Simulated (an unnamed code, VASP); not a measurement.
## AlAu: VASP beside the unnamed code

The input INCAR:

```
SYSTEM = AlAu
ALGO = Fast
EDIFF = 1E-6
ENCUT = 520
GGA = PS
ISIF = 2
ISMEAR = 0
LASPH = .True.
LCHARG = .False.
LREAL = .False.
LWAVE = .False.
NBANDS = 14
NELM = 100
PREC = Accurate
SIGMA = 0.1
```

The input KPOINTS:

```
k-points
0
Gamma
  12 12 12
  0 0 0
```

File POSCAR:

```
AlAu
1.0
    3.1588506110      0.0223741575     -0.0758271158
    0.0223741575      3.3175975151      0.0387195434
   -0.0758271158      0.0387195434      3.1862218786
Al Au
1 1
Direct
   -0.0023666679      0.0031048946      0.0084461817
    0.5023666679      0.4968951054      0.4915538183
```

Input for the unnamed code:

```yaml
crystal:
  lattice:
    - [3.158850611, 0.0223741575, -0.0758271158]
    - [0.0223741575, 3.3175975151, 0.0387195434]
    - [-0.0758271158, 0.0387195434, 3.1862218786]
  atoms:
    - { symbol: Al, position: [-0.0023666679, 0.0031048946, 0.0084461817] }
    - { symbol: Au, position: [0.5023666679, 0.4968951054, 0.4915538183] }
basis:
  ecutwfc: 420
kpoints:
  mp_grid: { grid: [12, 12, 12] }
hamiltonian:
  xc: pbesol
scf:
  occupations: { method: gaussian, width: 0.1 }
output:
  forces: true
  stress: true
  eigenvalues: true
```

Change from the starting cell: all atoms moved at random, cell strained at random.

Alike in both runs: task single point; functional PBEsol; k mesh 12 × 12 × 12; occupations gaussian, width 0.1 eV; no spin polarisation.

|  | VASP | unnamed code |
| --- | --- | --- |
| version | VASP 6.6.1 | unnamed code |
| potentials or method | VASP PAW PBE potentials, release 64 (Al, Au) | scalar-relativistic, plane waves, PAW |
| plane-wave cutoff (eV) | 520 | 420 |
| valence electrons in the cell | 14 | 22 |

VASP gave:

| Property | Result |
| --- | --- |
| gap on the k mesh at the Fermi level (eV) | none |
| pressure (GPa) | -4.2 |
| largest component of the traceless stress (GPa) | 0.70 |
| rms of the force components (eV/Å) | 0.037 |

Task: Estimate the unnamed code's values.

Result: gap on the k mesh at the Fermi level (eV): none; pressure (GPa): -4.1; largest component of the traceless stress (GPa): 0.68; rms of the force components (eV/Å): 0.037.

Atom by atom the forces differ by 0.000 eV/Å (rms over components). A gap of «none» marks a metal or a gap that the smearing closes. The two sets of potentials don't hold the same shells in valence.

Caveats: the PAW data sets were made with another functional, which shifts forces and pressure a little (VASP). Spin-orbit coupling is left out, which matters for the levels of Au.

How long it took:

- unnamed code: 67 s of wall time on 1 thread (processor not recorded), started by `dft run input.yaml --threads 1 --pin off --max-ram 1331MiB --backend cpu --events-out ev --progress --plain --runs-dir out`.

Each run was timed once on a host shared with other jobs, which can slow it. A run may also have computed things that aren't shown. The unnamed code was a development build.
